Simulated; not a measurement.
SrB6 under changes of volume

One of the cells (10.509 Å³/atom); the others are scaled copies at fixed shape and fractional positions:

```
CELL_PARAMETERS angstrom
4.19000 0.00000 0.00000
0.00000 4.19000 0.00000
0.00000 0.00000 4.19000
ATOMIC_POSITIONS crystal
Sr 0.00000 0.00000 0.00000
B 0.50000 0.79300 0.50000
B 0.50000 0.20700 0.50000
B 0.79300 0.50000 0.50000
B 0.20700 0.50000 0.50000
B 0.50000 0.50000 0.79300
B 0.50000 0.50000 0.20700
```

```yaml
Program: an electronic-structure code
Functional: PBEsol
Potentials_or_basis: built-in PAW
Cutoff: "420 eV (not typed: the program's choice for these potentials)"
k_mesh: 6 × 6 × 6
Occupations: fermi-dirac, width 0.05 eV
Spin: no spin polarisation
```

```csv
volume (Å³/atom),energy over the lowest point (meV/atom),pressure (GPa),largest force (eV/Å)
9.878,17.91,10.1,1.461
10.088,7.22,6.2,1.281
10.298,1.40,2.7,1.111
10.509,0.00,-0.5,0.952
10.719,?,?,?
10.929,8.90,-6.1,0.660
11.139,18.59,-8.6,0.527
```

Problem. What does the run at 10.719 Å³/atom give?

Solution. Energy over the lowest point 2.60 meV/atom; pressure -3.5 GPa; largest force 0.801 eV/Å.

Worked out: A Birch-Murnaghan fit of order 3 (a polynomial in V^(-2/3)) to the other rows has its minimum at 10.47 Å³/atom with B0 = V·E''(V) = 155 GPa and B' = 3.5 at fixed shape and positions, which overstates the stiffness. It gives 2.61 meV/atom at 10.719 Å³/atom, against the run's 2.60, and -dE/dV = -3.5 GPa, against -3.5.

Energies are extrapolated to zero smearing.

Caveats: the PAW data sets come from PBE, with cores solved anew for the run's functional, which leaves a small shift of forces and pressure; forces of over 1 eV/Å show positions far from the minimum, so gaps and moduli don't describe the material at rest (some runs).

Timing: 7 timed runs behind this (PBEsol single point; inputs of 7 atoms) took 0.71 to 1.1 s of wall time each (median 0.81 s), on 4 threads of Arm Neoverse V2. Launch command: `dft run input.yaml --threads 4 --pin off --max-ram 11264MiB --backend cpu --events-out ev --progress --plain --runs-dir out`. The hosts were shared, so the times are rough. The program was a development build.
